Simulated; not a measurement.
**WCl₆ — electric field gradients**

The cell is a structure deposited in the COD, its atoms then relaxed with PBE in this cell.

Space group R-3:H (No. 148); a = 6.0880, c = 16.6800 Å, γ = 120.00°.

| site | Wyckoff | site symmetry | x | y | z |
| --- | --- | --- | --- | --- | --- |
| W | 3a | -3. | 0.0000 | 0.0000 | 0.0000 |
| Cl | 18f | 1 | 0.6429 | 0.9737 | 0.5871 |

One atom of each set is listed; the run and its k-mesh use a cell of 7 atoms with edges of 6.58, 6.58, 6.58 Å.

The numbers come from a DFT calculation (PBE, plane waves and PAW, scalar-relativistic, 420 eV cutoff, Γ-centred 6×6×6 k-points, Fermi–Dirac smearing 0.02 eV).

V_zz is the principal component of the electric field gradient with the largest magnitude, η = (V_xx − V_yy)/V_zz and C_Q = eQV_zz/h.

Cl-37: I = 3/2, Q = -63.93 mb. Quadrupole moments are those of Pyykkö's year-2017 table.

| site | atoms | first shell | V_zz (10²¹ V/m²) | η | C_Q (MHz) |
| --- | --- | --- | --- | --- | --- |
| W | 1 | 6 Cl at 2.30 Å | -0.12 | 0.00 | – |
| Cl | 6 | 1 W at 2.30 Å | 9.76 | 0.05 | -15.1 |

An axis of threefold or higher order runs through W, so V_zz lies along it and η is zero. At Cl V_zz points along its bond to W (within 1°).

W has no stable isotope with a ground-state quadrupole moment in the table, so no C_Q is given.

Without spin–orbit coupling the gradients at and beside W can be off by some per cent, at some sites by more.

The relaxation (6 steps) took 54 s of wall time (54 s of CPU time) and 0.56 GiB at its peak, on 1 thread of Arm Neoverse V2 (aarch64; 8 cores open to the job, memory cap 3.0 GiB, no GPU), a shared host with a load of 0.6 a core.
